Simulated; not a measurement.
Stationary points along a deformation path in NbH

Level of theory: DFT r2SCAN, scalar-relativistic, plane waves, PAW. Settings: plane waves to 500 eV, k-mesh 22×22×22 (Γ-centred), Gaussian smearing 0.15 eV. No spin polarisation. Energies are free energies at this smearing, counted from the undisturbed cell; pressure is positive in compression.

The undisturbed cell (as given, not relaxed at this level; it stands at -3.4 GPa, and it needn't be the usual structure):

```
CELL_PARAMETERS angstrom
-1.60696 1.60696 1.98430
1.60696 -1.60696 1.98430
1.60696 1.60696 -1.98430
ATOMIC_POSITIONS crystal
Nb 0.00000 0.00000 0.00000
H 0.50000 0.50000 0.00000
```

At fixed volume and fractional coordinates, lengths along (0.000, 0.000, 1.000) are scaled against those across it; ρ is that ratio over its starting value. V = 10.248 Å³/atom. Δσ is the stress along the axis less the mean stress across it (compression positive).

| ρ | ΔE (meV/atom) | Δσ (GPa) | space group |
| --- | --- | --- | --- |
| 0.800 | 255.5 | 63.09 | I4/mmm |
| 0.850 | 120.2 | 42.70 | I4/mmm |
| 0.920 | 21.3 | 16.43 | I4/mmm |
| 0.960 | 2.1 | 5.16 | I4/mmm |
| 1.000 | 0.0 | -1.93 | I4/mmm |
| 1.050 | 8.0 | -5.27 | I4/mmm |
| 1.100 | 18.5 | -4.48 | I4/mmm |
| 1.200 | 17.6 | 4.21 | I4/mmm |
| 1.300 | 8.3 | -0.12 | I4/mmm |

**Question.** How does the stress give the slope of the energy, and where is the energy stationary?

**Answer.** Along the path d ln(length) is 2/3 d ln ρ on the axis and −1/3 d ln ρ across it, so dE/d ln ρ = −(2/3) V Δσ: the energy falls with ρ where Δσ is positive. Δσ vanishes or changes sign between ρ = 0.960 and 1.000, a minimum (near 0.99 by linear interpolation); between ρ = 1.100 and 1.200, a maximum (near 1.15 by linear interpolation); between ρ = 1.200 and 1.300, a minimum (near 1.30 by linear interpolation). Pairs of stationary points between two samples would go unseen, and could change a minimum read from distant neighbours into a maximum.

**Question.** Integrate that slope from ρ = 1 to 0.850 by the trapezoid rule.

**Answer.** With V/N in Å³ and 1 eV/Å³ = 160.2 GPa the slopes at ρ = 1.000, 0.960, 0.920, 0.850 are 82, -220, -701, -1821 meV/atom per unit of ln ρ. The steps add 2.8 + 19.6 + 99.8 = 122.2 meV/atom, against 120.2 from the energies; the trapezoid rule misses the curvature of the slope within each step.

In a metal these slopes depend on the k mesh and the smearing.

Cost: 8 of the runs behind this (r2SCAN single point; inputs of 2 atoms) took 6.3 to 8.4 s of wall time each (median 6.4 s), on one thread (processor not recorded). The program was a development build.
